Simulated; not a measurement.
O on a S site in BaS

Level of theory: DFT PBE, scalar-relativistic, plane waves, PAW. Settings: 420 eV cutoff, 2×2×2 k-mesh, shifted by half a step, Gaussian smearing of 0.01 eV, collinear spin in charge +1, -1 alone.

Host crystal, relaxed:

```
CELL_PARAMETERS angstrom
0.00000 3.21426 3.21426
3.21426 0.00000 3.21426
3.21426 3.21426 0.00000
ATOMIC_POSITIONS crystal
Ba 0.00000 0.00000 0.00000
S 0.50000 0.50000 0.50000
```

Supercell of 32 atoms, rows in host cell vectors: 3 -1 -1; -1 3 -1; -1 -1 3. Atoms relax at the host's cell, keeping the symmetry that the supercell leaves at the site. The cell is small, so energies carry finite-size errors of tenths of an eV. The host's Kohn–Sham gap is 2.23 eV. Atoms are taken from and returned to the elements' standard states. Charged cells are corrected for image charges with the computed static dielectric tensor (mean 15.3) and aligned with the host's potential at far atoms (alignment terms reach 0.17 eV; the program doubts the alignment in some charges, where it is up to 0.17 eV). No band-filling term is added, and the Fermi level counts from the host's valence band top.

Spin-orbit coupling is left out, which matters for the bands and energies of heavy elements. Starting moments were lost in some runs.

Defect: O on a S site set at (0.500, 0.500, 0.500) of the host cell. Before relaxation its nearest neighbours are 6 Ba at 3.21 Å.

| charge | E_f at the valence band top (eV) | over the neutral state (eV) | moment (μB) | largest move (Å) | atoms near the site |
| --- | --- | --- | --- | --- | --- |
| +1 | 0.14 | 0.09 | 1.00 | 0.18 | 6 Ba at 3.03 Å |
| 0 | 0.05 | 0.00 | 0.00 | 0.17 | 6 Ba at 3.04 Å |
| -1 | 2.55 | 2.50 | 0.50 | 0.17 | 6 Ba at 3.04 Å |

Among the charges computed the stable one is 0 at the valence band top and stays so across the gap. In charge +1, -1 the extra carrier would gain by moving to a band edge of the host, so it isn't bound in the gap. In charge +1, -1 the cell has partly filled bands: a level of the defect may be part filled, the carrier may sit in the host's bands, or levels may cross between the k points, so transitions that involve it are doubtful. Fractional moments come from partly filled bands of the small cell.

Time and hardware: 7 of the runs behind this took 3.5 to 66 s of wall time each (median 39 s), on 1 to 10 threads of various Arm Neoverse and Intel Xeon processors (where recorded). For example: PBE single point, 7.5 s on 4 threads; PBE relaxation (3 runs), 42 to 66 s each on 4 threads. Launch command of the longest: `dft run input.yaml --threads 4 --pin off --max-ram 6144MiB --backend cpu --events-out ev --progress --plain --runs-dir out`. This isn't a like-for-like benchmark. Some machines were shared, and the program was a development build.
